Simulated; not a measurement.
Al₂O₃: moving O off its site

Al₂O₃, R-3, a = 4.802 Å, c = 13.405 Å. This isn't the usual stable structure of the compound. The program: r2SCAN, PAW, 500 eV, Γ-centred 6×6×6 mesh on 10 atoms, Gaussian smearing 0.05 eV; no spin polarisation.

```yaml
crystal:
  lattice:
    - [2.40092, 1.38617, 4.46845]
    - [-2.40092, 1.38617, 4.46845]
    - [0.00000, -2.77235, 4.46845]
  atoms:
    - { symbol: Al, position: [0.00000, 0.00000, 0.00000] }
    - { symbol: Al, position: [0.50000, 0.50000, 0.50000] }
    - { symbol: Al, position: [0.69325, 0.69325, 0.69325] }
    - { symbol: Al, position: [0.30675, 0.30675, 0.30675] }
    - { symbol: O, position: [0.39628, 0.10766, 0.72059] }
    - { symbol: O, position: [0.89234, 0.27941, 0.60372] }
    - { symbol: O, position: [0.27941, 0.60372, 0.89234] }
    - { symbol: O, position: [0.72059, 0.39628, 0.10766] }
    - { symbol: O, position: [0.10766, 0.72059, 0.39628] }
    - { symbol: O, position: [0.60372, 0.89234, 0.27941] }
```

Atom 5 (O) moves by x along the unit vector (0.000, 0.000, 1.000), with its periodic images; all else is held. y is the free energy of the cell over the start, F the force along the path summed over the moved atoms.

| x (Å) | y (meV) | F (eV/Å) |
| --- | --- | --- |
| -0.2000 | 337.1 | 3.42 |
| -0.1333 | ? | ? |
| -0.0667 | 36.7 | 1.11 |
| 0.0000 | 0.0 | 0.00 |
| 0.0667 | 35.7 | -1.07 |
| 0.1000 | 79.9 | -1.58 |
| 0.1333 | 141.1 | -2.09 |
| 0.1667 | 219.5 | -2.60 |
| 0.2000 | 314.1 | -3.09 |

Q: Fit y = c2 x² + c3 x³ + c4 x⁴ to the energies of the other rows, give the force constant, and predict energy and force of the missing row.

A: Least squares on the rows shown. y = 8131.1 x² − 1437.5 x³ + 223.99 x⁴. The force constant is 2 c2 = 16.3 eV/Å² (for all images moving together, not for a lone atom). The force −dy/dx at the missing row is 2.25 eV/Å (computed 2.25). At x = -0.1333 the fit asked for gives 148.0 meV. The run gave 148.2 meV, so the fit is 0.2 meV too low, a small miss on the scale of the series.

Time and hardware: 9 of the runs behind this (r2SCAN single point; inputs of 10 atoms) took 9.8 to 62 s of wall time each (median 48 s), on 2 threads of Arm Neoverse V1 or Arm Neoverse V2. Launch command: `dft run input.yaml --threads 2 --pin off --max-ram 5120MiB --backend cpu --events-out ev --progress --plain --runs-dir out`. The hosts were shared, so the times are rough. The program was a development build.
